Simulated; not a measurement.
**RbAlH₈N₄ — ²⁷Al NMR of the central transition**

Cell: a computed structure from the Materials Project (it need not be an observed phase), atoms as given.

```
Rb Al H N
1.0
     7.68695    0.00000    0.00000
     0.00000    7.68695    0.00000
     0.00000    0.00000    5.12663
Rb Al H N
2 2 16 8
Direct
  0.50000 0.00000 0.57661
  0.00000 0.50000 0.42339
  0.50000 0.50000 0.00000
  0.00000 0.00000 0.00000
  0.66635 0.23413 0.17155
  0.37866 0.36383 0.59372
  0.26587 0.16635 0.17155
  0.36383 0.62134 0.40628
  0.63617 0.37866 0.40628
  0.73413 0.83365 0.17155
  0.62134 0.63617 0.59372
  0.33365 0.76587 0.17155
  0.16635 0.73413 0.82845
  0.87866 0.86383 0.40628
  0.76587 0.66635 0.82845
  0.86383 0.12134 0.59372
  0.13617 0.87866 0.59372
  0.23413 0.33365 0.82845
  0.12134 0.13617 0.40628
  0.83365 0.26587 0.82845
  0.66641 0.58800 0.76706
  0.58800 0.33359 0.23294
  0.41200 0.66641 0.23294
  0.33359 0.41200 0.76706
  0.16641 0.08800 0.23294
  0.08800 0.83359 0.76706
  0.91200 0.16641 0.76706
  0.83359 0.91200 0.23294
```

Sites (sets of like atoms) are named by element and the number of their first atom in this list.

Computed with an electronic-structure code: DFT, r2SCAN, plane waves and PAW, scalar-relativistic, 500 eV cutoff, Γ-centred 4×4×6 k-points, Fermi–Dirac smearing 0.02 eV.

²⁷Al has I = 5/2 and Q = 146.6 mb (Pyykkö 2018); at 16.4 T its Larmor frequency is ν₀ = 182.1 MHz. Only the quadrupole interaction is simulated: positions count from each site's isotropic chemical shift, and J coupling is left out, as are shift anisotropy and dipolar coupling, which fast spinning averages.

(1) Give C_Q, η, the quadrupolar product P_Q = |C_Q|(1 + η²/3)^½, the second-order isotropic shift and the breadth of the pattern (fast magic-angle spinning) for each Al site.

Results:

(1) 

```tsv
site	first shell	C_Q (MHz)	η	P_Q (MHz)	δ_QIS (ppm)	breadth (kHz)
Al	4 N at 1.88 Å	-3.06	0.00	3.06	-1.70	0.662
```

δ_QIS = −(ν_Q²/30ν₀²)[I(I+1) − 3/4](1 + η²/3) × 10⁶ ppm with ν_Q = 3|C_Q|/[2I(2I−1)]; it falls as 1/B₀² in ppm, and the breadth as 1/B₀ in kHz.

An axis of threefold or higher order runs through Al, so V_zz lies along it and η is zero.

The largest force is 0.3 eV/Å, so the atoms aren't at the calculated equilibrium and relaxing them would move these values. With these PAW files V_zz is typically within 2 to 3 % of all-electron values, but misses above 10 % occur on Al.

A run of the calculation behind this (28 atoms in its input) took 86 s of wall time on one thread of Arm Neoverse V1. The command was `dft run input.yaml --threads 1 --pin off --max-ram 2560MiB --backend cpu --events-out ev --progress --plain --runs-dir out`. The host was shared, so the time is rough. The program was a development build.
